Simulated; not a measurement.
Notes on YI$_{3}$

```
CELL_PARAMETERS angstrom
7.43233 0.00000 0.00000
-3.71617 6.43659 0.00000
-3.71617 2.14553 6.90973
ATOMIC_POSITIONS crystal
I 0.07123 0.58246 0.24936
I 0.41754 0.23941 0.24936
I 0.76059 0.92877 0.24936
I 0.92877 0.41754 0.75064
I 0.58246 0.76059 0.75064
I 0.23941 0.07123 0.75064
Y 0.16627 0.83373 0.49881
Y 0.83373 0.16627 0.50119
```

Single point with r2SCAN, no spin polarisation. Cutoff 500 eV, PAW datasets, 4×4×4 Γ-centred k mesh, fermi-dirac filling (width 0.1 eV).

(1) What does the stress say?

(2) Where is the largest force?

(3) What is the character of the valence top and the conduction bottom?

(4) Is there a gap, and of what kind?

(5) What do density and ELF say about some of the short contacts?

Origin: a database entry at a rescaled volume. Caveats: no spin-orbit coupling, which can shift this gap by tenths of an eV.

Answers

(1) The pressure is 1.9 GPa (compression positive), so with the atoms held at these fractions the cell would first expand.

(2) The largest is on I1 (and as large on other atoms): 0.27 eV/Å, components (0.16, 0.00, -0.22). It makes 135° with the line to a nearest neighbour, Y8 at 2.99 Å, pointing away from it.

(3) Within 0.7 eV of the edges, the states project mainly on I p (95 %) below the gap and on Y d (81 %) and I p (13 %) above it.

(4) The gap is 3.16 eV, indirect (the least direct gap found is 3.39 eV). A semilocal functional usually gives too small a gap.

(5) I–Y at 2.99 Å: least valence density 0.26 e/Å³ and ELF 0.23 there. Both are smooth PAW fields, read partly inside the augmentation spheres.

Timing: the run behind this (8 atoms in its input) took 93 s of wall time on one thread (processor not recorded). The program was a development build.
